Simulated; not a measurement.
# LiPt (P-6m2): lattice vibrations

```yaml
crystal:
  lattice:
    - [2.72245, 0.00000, 0.00000]
    - [-1.36123, 2.35771, 0.00000]
    - [0.00000, 0.00000, 4.19519]
  atoms:
    - { symbol: Li, position: [0.00000, 0.00000, 0.50000] }
    - { symbol: Pt, position: [0.66667, 0.33333, 0.00000] }
```

The conventional cell has a = 2.722 Å, b = 2.722 Å, c = 4.195 Å, α = 90.00°, β = 90.00°, γ = 120.00°. Li (atom 1) is surrounded by 6 Pt at 2.62 Å and 6 Li at 2.72 Å. Pt (atom 2) has 6 Li at 2.62 Å and 6 Pt at 2.72 Å as nearest neighbours.

Unless marked otherwise, the numbers come from PBEsol, all-electron LAPW, scalar-relativistic. k mesh 16×16×10, Fermi-Dirac smearing of 0.080 eV, basis error target 0.5 meV/atom. The cell was relaxed by PAW under this functional.

Atoms are displaced by 0.01 Å in the smallest supercells that hold the wave vectors of a 2×2×2 mesh. Negative values stand for unstable modes.

(1) What are the phonon energies at the solved wave vectors, in THz?

(2) Is the structure dynamically stable at these wave vectors?

(3) How do the optical zone-centre modes decompose, and which are active?

(4) How well do frozen-core PAW files reproduce these all-electron values?

## Answers

(1) 

| q | point | modes (THz) |
| --- | --- | --- |
| 0.000 0.000 0.000 | Gamma | 6.13 (×2), 13.02 |
| 0.500 0.000 0.000 | M | 3.19, 3.24, 5.11, 8.36, 12.75, 14.27 |
| 0.000 0.000 0.500 | A | 1.17 (×2), 2.88, 5.97 (×2), 14.28 |
| 0.500 0.000 0.500 | L | 3.33, 3.51, 4.87, 8.37, 12.81, 13.11 |

(2) Yes, no mode is unstable there; wave vectors off this mesh aren't tested.

(3) Point group -6m2: Γ_opt = E' + A2''.

| label | THz | activity | mostly |
| --- | --- | --- | --- |
| E' | 6.13 | IR and Raman | Li (97 %) |
| A2'' | 13.02 | IR | Li (97 %) |

In a metal the activity is that of symmetry alone; free carriers screen the infrared modes.

(4) With a cutoff of 420 eV and displacements of 0.0025 Å, the r.m.s. difference over the modes is 0.1 cm⁻¹; the largest difference is 476.8 (PAW) against 476.5 cm⁻¹ (LAPW).

Caveats: responses of metals move with mesh and smearing; no spin-orbit coupling on heavy atoms; the frozen-core PAW files of the compared runs were fitted under PBE, their cores solved anew for this functional.

Of two timed runs behind this (PBEsol phonon), the shorter needed 2.9 min of wall time and the longer 62 min, on 2 threads of Intel Xeon Platinum 8488C (Sapphire Rapids). Launch command: `dft run input.yaml --threads 2 --pin off --max-ram 6144MiB --backend cpu --events-out ev --progress --plain --runs-dir out`. The hosts were shared, so the times are rough. The program was a development build.
